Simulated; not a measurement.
# 4 guesses for InGa2N3 and where they end

These are results of DFT PBE, scalar-relativistic, plane waves, PAW, not measurements. All cells share a 420 eV cutoff and Γ-centred k meshes spaced at most about 0.3 Å⁻¹ (about 0.25 or finer for metals, 2π included). Collinear spin in cells that started with moments and kept them past the coarse steps, no spin elsewhere.

Each guess was relaxed in cell and atoms at zero pressure, within the symmetry of its start. All energies are static (0 K, no zero-point motion). Coordination counts N atoms around Ga and In (those within 1.25 times the shortest such distance or 1.15 times the sum of covalent radii; the shortest distance is added where it is long for a bond).

```
guess                 made from  start group  V start (Å³/atom)  end group  V end (Å³/atom)  coordination at the end  gap on mesh (eV)  largest moment (μB)  E over the lowest end (meV/atom)
    1               random cell       P6/mmm               17.8     P6/mmm             19.8   In 12 from 3.6 Å, Ga 3                 0                  0.5                              1202
    2               random cell         R-3m               17.9          ?                ?                        ?                 ?                    ?                                 ?
    3  a Materials Project cell       Cmc2_1               13.0     Cmc2_1             13.0               In 4, Ga 4              0.87                    -                                 0
    4               random cell         Pmmm               16.9       Pmmm             37.4    In 2 from 3.8 Å, Ga 2                 0                    -                               734
```

Guess 2 as it starts:

```
In Ga N
1.0
     2.64103    1.52480    4.45548
    -2.64103    1.52480    4.45548
     0.00000   -3.04960    4.45548
In Ga N
1 2 3
Direct
  0.00000 0.00000 0.00000
  0.34155 0.34155 0.34155
  0.65845 0.65845 0.65845
  0.00000 0.00000 0.50000
  0.50000 0.00000 0.00000
  0.00000 0.50000 0.00000
```

Problem. Fill in the missing row: what does this guess relax into, and where does it rank?

Solution. It ends in space group R-3m (No. 166), with a = 5.887 Å, c = 9.727 Å, 16.2 Å³/atom and no gap, without spin. It lies 1.21 eV/atom over the lowest end, within the noise of guess 1 and so the highest of the set. Counting N atoms around Ga and In, this end has In 6, Ga 3 and the lowest (guess 3) has In 4, Ga 4.

```xyz
6
Lattice="2.9435 1.6994 3.2422 -2.9435 1.6994 3.2422 0.0000 -3.3988 3.2422" Properties=species:S:1:pos:R:3 pbc="T T T"
In    0.0000    0.0000    0.0000
Ga    0.0000    0.0000    2.5967
Ga    0.0000    0.0000    7.1300
N     0.0000   -1.6994    1.6211
N     1.4717    0.8497    1.6211
N    -1.4717    0.8497    1.6211
```

The zero of energy is the elements' standard structures at the same level (N₂ as a molecule); no fitted shifts are applied.

Problem. Is the lowest end bound against the elements?

Solution. Yes: its formation energy is −0.243 eV/atom. A negative formation energy is needed for stability but isn't enough: competing phases decide.

For metals, differences of a few meV/atom aren't resolved. No dispersion correction is applied, so the spacing and binding between layers, chains or molecules are poorly described (Pmmm, P6/mmm), and this can change margins and order among such cells. Kohn–Sham gaps at this level usually fall short of measured ones. A magnetic state wasn't ruled out in cells without spin, among them R-3m. Another magnetic order may lie lower. With atoms moved at random, Cmc2_1 came back. Other cells relaxed within their symmetry can be saddle points. Some types were kept out of the candidates beforehand, so the set may lack a known form.

Time and hardware: 4 of the runs behind this (PBE cell relaxation; inputs of 6 to 12 atoms) needed 66 s to 2.6 min of wall time each, on one thread of Intel Xeon Platinum 8488C (Sapphire Rapids). Launch command: `dft run input.yaml --threads 1 --pin off --max-ram 2560MiB --backend cpu --events-out ev --progress --plain --runs-dir out`. The hosts were shared with other jobs. The program was a development build.
